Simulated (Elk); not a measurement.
Runs of Elk 11.2.3 (patched build) on Ta. The structure is cubic, space group Im-3m (No. 229). Conventional cell: a = 3.303 Å, b = 3.303 Å, c = 3.303 Å, α = 90.00°, β = 90.00°, γ = 90.00°. Around Ta (site symmetry m-3m) lie 8 Ta at 2.86 Å. 

| level | V0 of scaled cells (Å³/atom) | B0 (GPa) |
| --- | --- | --- |
| PBE+D4 | 17.99 | 201 |
| PBE | (a) | 194 |
| PBE+D3(BJ) | 17.69 | 208 |
| PBE+D3 | (b) | 212 |

Alike in all rows: task equation of state; potentials or basis APW+lo converged; no spin polarisation; cell as given; k mesh 11 × 11 × 11; smearing fermi-dirac 0.05 eV; rgkmax 10.

Q: Fill in the values left out.

A: (a) 18.24; (b) 17.65.

Cost: the PBE+D4 equation of state behind this needed 2.5 min on 2 threads of Arm Neoverse V1. The host was shared, so the time is rough.
